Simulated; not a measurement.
A first try at a convergence test of the k-point mesh of HgTe, space group I-4m2, using the DFT code, driven from Python.

`kconv.py`
```python
"""k-point test for HgTe."""

import warnings

import dft
import pandas as pd


def main() -> None:
    warnings.simplefilter("ignore", dft.DeckWarning)

    lattice = dft.Lattice.of(
        [-3.0456, 3.0456, 1.55941],
        [3.0456, -3.0456, 1.55941],
        [3.0456, 3.0456, -1.55941],
    )
    sites = [
        ("Hg", [0.25, 0.75, 0.5]),
        ("Te", [0.0, 0.0, 0.0]),
    ]
    system = dft.Crystal(lattice=lattice)
    for symbol, position in sites:
        system = system.atom(symbol, position)

    setup = (
        system.calculation()
        .functional(dft.Functional.R2SCAN)
        .basis(750)  # a bare number is in eV
        .accuracy("low")  # preset for grids and thresholds
        .occupations("fixed")
        .scf(max_iterations=100, extra_bands=4, algorithm="direct_min")
        .band_table()
    )

    rows = []
    for value in [(3, 3, 3), (4, 4, 4), (5, 5, 5), (6, 6, 6), (8, 8, 8), (10, 10, 10)]:
        data = setup.kpoints(*value).run(threads=1, pin="off").report
        rows.append((value, data["free_energy_ev"] / len(data["lattice"]["sites"]), data["n_iterations"], data["gap_by_band_count_ev"], data["n_kpoints"]))

    table = pd.DataFrame(rows, columns=["mesh", "F/atom (eV)", "iterations", "gap by band count (eV)", "k-points"])
    print(table.round(5).to_string(index=False))

    # differences from the last row
    for row in rows[:-1]:
        shift = 1000 * (row[1] - rows[-1][1])
        print(f"{row[0]}: {shift:+.2f} meV/atom" + ("  (within 1 meV)" if abs(shift) < 1 else ""))


if __name__ == "__main__":
    main()
```

```console
$ python kconv.py
RunWarning: iter 1: σ=0 fill of 18 bands saw a band overlap (occupied 11.2951 eV > unoccupied 8.5179 eV) — on an unconverged iterate often a transient of an unconverged empty band; one that stands at the close is told there (band_overlap_at_count); if the run fails to converge, the spectrum is likely genuinely metallic at σ=0 — use a smearing of finite width or the tetrahedron method (which not every kind of run takes: see the entry of scf.occupations.method in the input reference), with at [...]
RunWarning: the bands overlap at the fill by count (18 filled at each k-point of a channel): the highest filled level, 11.326909 eV at k-index 1, stands 2.7968 eV over the lowest empty one, 8.530119 eV at k-index 4, so that a fill of the lowest levels lies lower and no gap is reported. A metal, or a carrier in a host's bands, wants a smearing of finite width or the tetrahedron method (`scf.occupations.method`). A defect's level that its images broaden is meant whole, and this fill is then the [...]
RunWarning: a fill by count may have filled part of one level: at k-index 15 the highest filled band, 9.616571 eV, and the lowest empty band, 9.616571 eV, stand 1.505e-12 eV apart, within the solve's uncertainty, 3.162e-4 eV. If they are one level, whatever splits it, however little, can move the result. A smearing (`scf.occupations.method` with a `width`) well over the split that the run's distortions make, where the deck can take one, can fill the level evenly. On an open shell (a free atom, [...]
        mesh  F/atom (eV)  iterations  gap by band count (eV)  k-points
   (3, 3, 3) -10411.37656           5                -2.79679         6
   (4, 4, 4) -10411.13576           6                -2.44851        13
   (5, 5, 5) -10411.11915           5                -1.83240        18
   (6, 6, 6) -10411.11372           6                -3.90641        30
   (8, 8, 8) -10411.14794           6                -3.09156        59
(10, 10, 10) -10411.14610           6                -3.49500       102
(3, 3, 3): -230.46 meV/atom
(4, 4, 4): +10.33 meV/atom
(5, 5, 5): +26.95 meV/atom
(6, 6, 6): +32.37 meV/atom
(8, 8, 8): -1.84 meV/atom
```
(Warnings from the package without file and line, shortened, repeats left out.)

The script ran to its end, but the result can't be trusted. Why?

The fault: fixed occupations, though the bands overlap at this level of theory. Mended:

```diff
--- before
+++ after
@@ -29,5 +29,4 @@
         .accuracy("low")  # preset for grids and thresholds
-        .occupations("fixed")
+        .occupations("fermi_dirac", width=0.05)
         .scf(max_iterations=100, extra_bands=4, algorithm="direct_min")
-        .band_table()
     )
@@ -37,5 +36,5 @@
         data = setup.kpoints(*value).run(threads=1, pin="off").report
-        rows.append((value, data["free_energy_ev"] / len(data["lattice"]["sites"]), data["n_iterations"], data["gap_by_band_count_ev"], data["n_kpoints"]))
+        rows.append((value, data["free_energy_ev"] / len(data["lattice"]["sites"]), data["n_iterations"], data["n_kpoints"]))
 
-    table = pd.DataFrame(rows, columns=["mesh", "F/atom (eV)", "iterations", "gap by band count (eV)", "k-points"])
+    table = pd.DataFrame(rows, columns=["mesh", "F/atom (eV)", "iterations", "k-points"])
     print(table.round(5).to_string(index=False))
```

With that change:

`python kconv.py` gives:
```text
        mesh  F/atom (eV)  iterations  k-points
   (3, 3, 3) -10411.58860           5         6
   (4, 4, 4) -10411.30097           5        13
   (5, 5, 5) -10411.21910           5        18
   (6, 6, 6) -10411.24398           7        30
   (8, 8, 8) -10411.33810           5        59
(10, 10, 10) -10411.29498           5       102
(3, 3, 3): -293.62 meV/atom
(4, 4, 4): -5.99 meV/atom
(5, 5, 5): +75.88 meV/atom
(6, 6, 6): +51.00 meV/atom
(8, 8, 8): -43.13 meV/atom
```

Reading the output:
- Spin-orbit coupling, which matters for elements this heavy, is left out.
- This cell is a computed structure, which may not be the phase found in nature.
- Shifts are counted from the finest mesh, which is itself no proven limit.
- It ran for 3.4 min on 1 thread of Arm Neoverse V2 (shared host), peak memory 0.97 GiB.

(Lines on the test bed's own set-up are left out of the output.)
